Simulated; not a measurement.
## H₂O on several surfaces: where does it stick?

Plane-wave DFT, PBE+D3(BJ), scalar-relativistic PAW potentials, cutoff 420 eV, no spin-orbit coupling; no spin polarisation. One H₂O on the relaxed slab of each surface, relaxed from 2 to 3 starts; the lowest end is kept. E_ads counts from the clean slab and the free molecule, negative is bound, no zero-point or thermal terms. A star marks a structure that wasn't matched here to a measured phase, so it may never have been made and needn't be stable; unstarred phases aren't always the most stable ones.

| surface | area per molecule (Å²) | slab thickness (Å) |
| --- | --- | --- |
| InSe (R3m)(001), top plane Se | 56 | 5.4 |
| TiO₂ (I4_1/amd)(101), top plane O | 39 | 5.9 |
| HfO₂ (P4_2/nmc)*(101), top plane O | 45 | 4.7 |
| ZnO (P6_3mc)(100), top plane ZnO | 34 | 6.6 |
| CaF₂ (Fm-3m)(110), top plane CaF2 | 42 | 5.8 |

Order the surfaces by binding, and say what becomes of the molecule.

```csv
surface,E_ads (eV),ends as,lowest atom over the slab (Å)
"ZnO (P6_3mc)(100), top plane ZnO",-1.15,one piece,1.02
"TiO₂ (I4_1/amd)(101), top plane O",-0.97,one piece,1.10
"CaF₂ (Fm-3m)(110), top plane CaF2",-0.83,one piece,0.98
"HfO₂ (P4_2/nmc)*(101), top plane O",-0.67,one piece,1.52
"InSe (R3m)(001), top plane Se",-0.17,one piece,2.40
```

What does that mean for selective growth or etching at 600 K?

Where it stays in one piece the residence time is τ = 10⁻¹³ s × exp(−E_ads/k_BT): ZnO (P6_3mc)(100), top plane ZnO 10^-3 s, TiO₂ (I4_1/amd)(101), top plane O 10^-5 s, CaF₂ (Fm-3m)(110), top plane CaF2 10^-6 s, HfO₂ (P4_2/nmc)*(101), top plane O 10^-7 s, InSe (R3m)(001), top plane Se 10^-12 s. The spread of 0.98 eV between the strongest and the weakest surface is 19 k_BT, which favours ZnO (P6_3mc)(100), top plane ZnO. Selectivity in a process also hangs on barriers, coverage, defects and the groups that really cover the surface; few starts were tried, so lower ends can exist.

Spin-orbit coupling, left out, matters for the members with heavy elements. Slabs are thin, meshes coarse (errors of a tenth or two of an eV), and their faces ideal or simply closed, not reconstructed as in a reactor.

Cost: about 480 core-minutes for the runs cited, on Intel Xeon Platinum 8259CL (Skylake/Cascade Lake), Arm Neoverse V2, Arm Neoverse V1 (shared hosts).